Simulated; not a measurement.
# CdSiAs2: the cost of one run

Computed with an electronic-structure code (DFT PBEsol, scalar-relativistic, plane waves, PAW, unless a step's input says otherwise).

## (1) Starting point

The structure is tetragonal, space group I-42d (No. 122). The conventional cell has a = 5.915 Å, b = 5.915 Å, c = 10.983 Å, α = 90.00°, β = 90.00°, γ = 90.00°. Cd (site symmetry -4) is surrounded by 4 As at 2.65 Å. Si (site symmetry -4) is surrounded by 4 As at 2.37 Å. As (site symmetry 2) is surrounded by 2 Si at 2.37 Å and 2 Cd at 2.65 Å.

Structure file:

```cif
data_structure
_symmetry_space_group_name_H-M 'I-42d'
_symmetry_Int_Tables_number 122
_cell_length_a 5.9145
_cell_length_b 5.9145
_cell_length_c 10.9833
_cell_angle_alpha 90.000
_cell_angle_beta 90.000
_cell_angle_gamma 90.000
_cell_volume 384.21
loop_
_atom_site_label
_atom_site_type_symbol
_atom_site_symmetry_multiplicity
_atom_site_Wyckoff_symbol
_atom_site_fract_x
_atom_site_fract_y
_atom_site_fract_z
_atom_site_occupancy
Cd1 Cd 4 a 0.50000 0.00000 0.75000 1
Si1 Si 4 b 0.00000 0.50000 0.75000 1
As1 As 8 d 0.25000 0.70928 0.87500 1
```

It goes back to an entry of the Materials Project, which need not be the stable form.

The cell is taken as given, not relaxed at this level.

## (2) The perfect supercell on the trajectory's mesh

input.yaml

```yaml
crystal:
  lattice:
    - [-2.9572733452, -2.9572733452, 5.491628969]
    - [-2.9572733452, -2.9572733452, -5.491628969]
    - [5.9145466904, -5.9145466904, 0.0]
  atoms:
    - { symbol: Cd, position: [0.5, 0.0, 0.25] }
    - { symbol: Cd, position: [0.0, 0.5, 0.75] }
    - { symbol: Cd, position: [0.5, 0.5, 0.5] }
    - { symbol: Cd, position: [0.0, 0.0, 0.0] }
    - { symbol: Si, position: [0.5, 0.0, 0.75] }
    - { symbol: Si, position: [0.0, 0.5, 0.25] }
    - { symbol: Si, position: [0.0, 0.0, 0.5] }
    - { symbol: Si, position: [0.5, 0.5, 0.0] }
    - { symbol: As, position: [0.895359015, 0.145359015, 0.270359015] }
    - { symbol: As, position: [0.395359015, 0.645359015, 0.770359015] }
    - { symbol: As, position: [0.895359015, 0.645359015, 0.479640985] }
    - { symbol: As, position: [0.395359015, 0.145359015, 0.979640985] }
    - { symbol: As, position: [0.354640985, 0.104640985, 0.520359015] }
    - { symbol: As, position: [0.854640985, 0.604640985, 0.020359015] }
    - { symbol: As, position: [0.854640985, 0.104640985, 0.729640985] }
    - { symbol: As, position: [0.354640985, 0.604640985, 0.229640985] }
  symmetry: { detect: false }
basis:
  ecutwfc: 420
kpoints:
  mp_grid: { grid: [2, 2, 2], shift: [0.5, 0.5, 0.5] }
hamiltonian:
  xc: pbesol
scf:
  occupations: { method: gaussian, width: 0.1 }
output:
  forces: true
  stress: true
  eigenvalues: true
```

On the command line:

```bash
dft run input.yaml --threads 4 --pin off --max-ram 5120MiB --backend cpu --events-out ev --progress --plain --runs-dir out
```

**Question.** How long does this run take on 4 threads of Arm Neoverse V2, shared host, and how much memory does it need?

About 6 s, with a peak of 1.1 GiB.
